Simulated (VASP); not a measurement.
# Find the fault: SnTe, surface energy

SnTe, slab, 8 atoms in the cell. RPBE; PAW potentials Te, Sn_d (PBE set).

The run ends normally, but its results are wrong: face levels off by up to 6.706 eV; surface energy, atoms not relaxed 0.229 in place of 0.253 J/m².

The input:

INCAR.step1:
```
SYSTEM = SnTe
PREC = Accurate
ENCUT = 310
EDIFF = 1E-6
ISMEAR = 0
SIGMA = 0.05
LREAL = .False.
LASPH = .True.
ALGO = Normal
NELM = 120
LWAVE = .False.
LCHARG = .False.
GGA = RP
KPAR = 8
```

INCAR.step2, as INCAR.step1 but for:
```
- KPAR = 8
+ LVHAR = .True.
+ LVACPOTAV = .True.
+ LDIPOL = .True.
+ IDIPOL = 3
+ DIPOL = 0.5 0.5 0.5
```

KPOINTS.step1:
```
Automatic mesh
0
Gamma
  4 3 23
  0 0 0
```

KPOINTS.step2:
```
Automatic mesh
0
Gamma
  4 3 1
  0 0 0
```

POSCAR.step1:
```
SnTe
1.0
    4.5782250018      0.0000000000      0.0000000000
    0.0000000000      6.4745878892      0.0000000000
    2.2891125009      3.2372939446      2.2891125009
Te Sn
1 1
Direct
    0.0000000000      0.5000000000      0.0000000000
    0.0000000000      0.0000000000      0.0000000000
```

POSCAR.step2:
```
SnTe
1.0
    4.5782250018      0.0000000000      0.0000000000
    0.0000000000      6.4745878892      0.0000000000
    0.0000000000      0.0000000000      8.8673375044
Te Sn
4 4
Direct
    0.2500000000      0.7500000000      0.1127734226
    0.7500000000      0.2500000000      0.3709244742
    0.2500000000      0.7500000000      0.6290755258
    0.7500000000      0.2500000000      0.8872265774
    0.2500000000      0.2500000000      0.1127734226
    0.7500000000      0.7500000000      0.3709244742
    0.2500000000      0.2500000000      0.6290755258
    0.7500000000      0.7500000000      0.8872265774
```

Commands (each step's output is kept before the next begins):
```
cat potpaw_PBE.64/Te/POTCAR potpaw_PBE.64/Sn_d/POTCAR > POTCAR
cp INCAR.step1 INCAR
cp KPOINTS.step1 KPOINTS
cp POSCAR.step1 POSCAR
mpirun -np 8 vasp_std > vasp.out
rm WAVECAR CHG
cp INCAR.step2 INCAR
cp KPOINTS.step2 KPOINTS
cp POSCAR.step2 POSCAR
mpirun -np 8 vasp_std > vasp.out
```

## Answer

Cause: vacuum far too thin.

What mends it: Vacuum (Å): 2 becomes 12.

The working inputs serve as the yardstick here. Their own meshes and cutoffs needn't be converged.

Run times: 3 timed runs behind this took 32 s to 42 min of wall time each, on 8 MPI ranks of AMD EPYC 7R43 (Zen 3). Among them: RPBE relaxation, 42 min. The hosts were shared with other jobs.
